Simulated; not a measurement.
# Bi₂O₃: axial (c/a) deformation path

Theory: DFT LDA, scalar-relativistic, plane waves, PAW. Settings: plane waves to 420 eV, k-mesh 9×9×6 (Γ-centred), Gaussian smearing 0.05 eV. Spin–orbit coupling is left out, which matters for the heavy elements here. No spin polarisation. Energies are free energies at this smearing, counted from the undisturbed cell; pressure is positive in compression.

Zero of the scan (as given, not relaxed at this level; it stands at -4.3 GPa, and it needn't be the usual structure):

```
CELL_PARAMETERS angstrom
3.85352 0.00000 0.00000
-1.92676 3.33725 0.00000
0.00000 0.00000 5.92726
ATOMIC_POSITIONS crystal
Bi 0.66667 0.33333 0.75648
Bi 0.33333 0.66667 0.24352
O 0.66667 0.33333 0.36848
O 0.33333 0.66667 0.63152
O 0.00000 0.00000 0.00000
```

At fixed volume and fractional coordinates, lengths along (0.000, 0.000, 1.000) are scaled against those across it; ρ is that ratio over its starting value.

```tsv
ρ	ΔE (meV/atom)	pressure (GPa)	gap on the mesh (eV)
0.800	?	1.0	?
0.850	93.5	-2.2	1.17
0.920	23.0	-4.2	1.16
0.960	5.7	-4.4	1.18
1.000	0.0	-4.3	1.19
1.050	5.1	-3.7	1.17
1.100	20.5	-2.7	1.01
1.200	74.2	-0.2	0.82
1.300	?	2.6	?
```

(1) Give the withheld values.

Answers

(1) ΔE (meV/atom) at ρ = 0.800: 192.4; gap on the mesh (eV) at ρ = 0.800: 1.20; ΔE (meV/atom) at ρ = 1.300: 151.3; gap on the mesh (eV) at ρ = 1.300: 0.81.

Cost: 9 of the runs behind this (LDA single point; inputs of 5 atoms) took 8.5 to 13 s of wall time each (median 10 s), on one thread (processor not recorded). Launch command: `dft run input.yaml --threads 1 --pin off --max-ram 1228MiB --backend cpu --events-out ev --progress --plain --runs-dir out`. The program was a development build.
